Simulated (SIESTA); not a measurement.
The system is NbC (Niobocarbide).

```
Nb C
1.0
     0.00000    2.23455    2.23455
     2.23455    0.00000    2.23455
     2.23455    2.23455    0.00000
Nb C
1 1
Direct
  0.00000 0.00000 0.00000
  0.50000 0.50000 0.50000
```

Base run:

* Program: SIESTA 5.4.2
* Functional: PBE
* Potentials or basis: PseudoDojo 0.4 standard (PBE files)
* Basis: SZP (energy shift 0.003 Ry)
* Grid cutoff: 800 Ry
* Energy shift: 0.003 Ry
* k mesh: 10 × 10 × 10
* Occupations: fermi-dirac, width 0.05 eV
* Spin: no spin polarisation

Its results: band gap on the k mesh none (metal or under the smearing width); pressure 7.6 GPa.

**Question.** The run is repeated on the same cell with these changes: basis from SZP (energy shift 0.003 Ry) to DZ (energy shift 0.003 Ry; two zetas on semicore shells). What comes out?

**Answer.** Band gap on the k mesh none (metal or under the smearing width); pressure 10.6 GPa.

Caveats: the basis of atomic orbitals isn't converged, which shifts pressures, moduli and gaps; the basis has no polarisation orbitals (some runs).

Timing: of two timed runs behind this (PBE single point; inputs of 2 atoms), the shorter took 33 s of wall time and the longer 67 s, on one thread of Intel Xeon 6975P-C (Granite Rapids). Launch command of the longer: `siesta NbC.fdf > NbC.out 2>&1`. The hosts were shared, so the times are rough.
